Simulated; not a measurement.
**CaSi$_{2}$Ni$_{2}$: do energies and stresses tell the same story?**

Theory: DFT PBEsol, scalar-relativistic, plane waves, PAW.

Settings: cutoff 420 eV, Γ-centred mesh 12×12×12 on the computed 5-atom cell, Gaussian smearing of 0.10 eV; no spin polarisation.

Relaxed cell: I4/mmm, a = 3.937 Å, b = 3.937 Å, c = 9.600 Å, α = 90.00°, β = 90.00°, γ = 90.00°, 5 atoms in the primitive cell. Whether it is the stable form of this composition wasn't checked.

Energies at zero smearing and pressures from the stress tensor, at volumes with shape and atoms relaxed:
```json
{"V (Å³/atom)": "13.989", "E − E(first) (meV/atom)": "0.00", "P (GPa)": "8.38"}
{"V (Å³/atom)": "14.436", "E − E(first) (meV/atom)": "-16.85", "P (GPa)": "3.84"}
{"V (Å³/atom)": "14.882", "E − E(first) (meV/atom)": "-22.01", "P (GPa)": "0.00"}
{"V (Å³/atom)": "15.329", "E − E(first) (meV/atom)": "-17.30", "P (GPa)": "-3.22"}
{"V (Å³/atom)": "15.775", "E − E(first) (meV/atom)": "-4.37", "P (GPa)": "-5.89"}
```

Q: Check P = −dE/dV between neighbouring volumes, and get the bulk modulus from the pressures alone.

A: With 1 eV/Å³ = 160.2 GPa:
```
middle V (Å³/atom)  −ΔE/ΔV (GPa) mean P (GPa)
            14.213         6.046         6.106
            14.659         1.852         1.918
            15.105        -1.690        -1.612
            15.552        -4.638        -4.555
```

The two differ by 0.08 GPa at most. The mean of two end pressures misses the average over a step by about ΔV² P″/12, up to 0.06 GPa here; with that taken off 0.04 GPa remains. The stress is the derivative of the free energy, not of the energy at zero smearing, and with free energies 0.01 GPa remains. Around V = 14.882 Å³/atom, the two neighbours give B = −V ΔP/ΔV = 14.882 × 7.06 / 0.893 = 117.7 GPa, against B0 = 117.4 GPa from the Birch–Murnaghan fit of the energies.

Spin polarisation was left out, and a magnetic state may lie lower.

A ferromagnetic start lost its moments in a first run, so spin was left out; other magnetic orders weren't tried.

Wall times with 5 atoms in the input, where recorded: PBEsol fixed-volume relaxation (4 runs), 1.9 to 2.2 min each; PBEsol single point, 2.8 min; PBEsol cell relaxation, 3.1 min. They ran on one thread of Arm Neoverse V1. Launch command: `dft run input.yaml --threads 1 --pin off --max-ram 2560MiB --backend cpu --events-out ev --progress --plain --runs-dir out`. The times give a sense of scale, and aren't a controlled comparison. The hosts were shared, and the program was a development build.
